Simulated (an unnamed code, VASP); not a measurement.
# One calculation of TiNi, two programs

File INCAR:

```
PREC = Accurate ; ENCUT = 520
EDIFF = 1E-7 ; ISMEAR = -1
SIGMA = 0.05 ; LREAL = False
LASPH = True ; NELM = 120
ALGO = Normal ; ISIF = 2
LWAVE = False ; LCHARG = False
ISPIN = 2 ; MAGMOM = 1 1
LORBIT = 11 ; LMAXMIX = 4
GGA = PE ; NBANDS = 22
```

Contents of KPOINTS:

```
regular mesh
0
Gamma
  9 9 9
```

Contents of POSCAR:

```
TiNi
1.0
    2.9270680729      0.0000000000      0.0000000000
    0.0000000000      2.9270680729      0.0000000000
    0.0000000000      0.0000000000      2.9270680729
Ni Ti
1 1
Direct
    0.0000000000      0.0000000000      0.0000000000
    0.5000000000      0.5000000000      0.5000000000
```

Contents of input.yaml:

```yaml
crystal:
  lattice:
    - [2.9270680729, 0.0, 0.0]
    - [0.0, 2.9270680729, 0.0]
    - [0.0, 0.0, 2.9270680729]
  atoms:
    - { symbol: Ni, position: [0.0, 0.0, 0.0], spin: 1.0 }
    - { symbol: Ti, position: [0.5, 0.5, 0.5], spin: 1.0 }
hamiltonian:
  xc: pbe
  pseudopotentials: { kind: paw }
magnetization:
  spin_polarized: true
kpoints:
  mp_grid: { grid: [9, 9, 9] }
scf:
  occupations: { method: fermi_dirac, width: 0.05 }
output:
  forces: true
  stress: true
  eigenvalues: true
```

Change from the starting cell: volume scaled by 0.94.

Alike in both runs: task single point; functional PBE; k mesh 9 × 9 × 9; occupations fermi-dirac, width 0.05 eV; collinear spin, ferromagnetic start.

|  | VASP | unnamed code |
| --- | --- | --- |
| version | VASP 6.6.1 | unnamed code |
| potentials or method | VASP PAW PBE potentials, release 64 (Ni, Ti_sv) | unnamed-code PAW |
| plane-wave cutoff (eV) | 520 | 420 |
| valence electrons in the cell | 22 | 30 |

|  | VASP | unnamed code | unnamed code less VASP |
| --- | --- | --- | --- |
| gap on the k mesh at the Fermi level (eV) | none | none | - |
| pressure (GPa) | 15.7 | 16.1 | +0.40 |
| net moment per atom (μB) | 0.00 | 0.00 | 0.000 |

A gap of «none» marks a metal or a gap that the smearing closes. The functional is the same, so the differences come from potentials, cutoffs and numerics. The two sets of potentials don't hold the same shells in valence.

Caveats: the starting moments weren't kept (unnamed code).

Time and hardware:

|  | VASP | unnamed code |
| --- | --- | --- |
| wall time | not given | 4 s |
| run on | 1 core | 1 thread |
| processor | AMD EPYC 9R45 (Zen 5) | Intel Xeon at 2.3 GHz |
| launch command | `mpirun -np 1 vasp_std > vasp.out` | `dft run input.yaml --threads 1 --pin off --max-ram 3584MiB --backend cpu --events-out ev --progress --plain --runs-dir out` |

Each time is that of a single run on a host shared with other jobs, which can slow it. A run may also have computed things that aren't shown. The unnamed code was a development build.
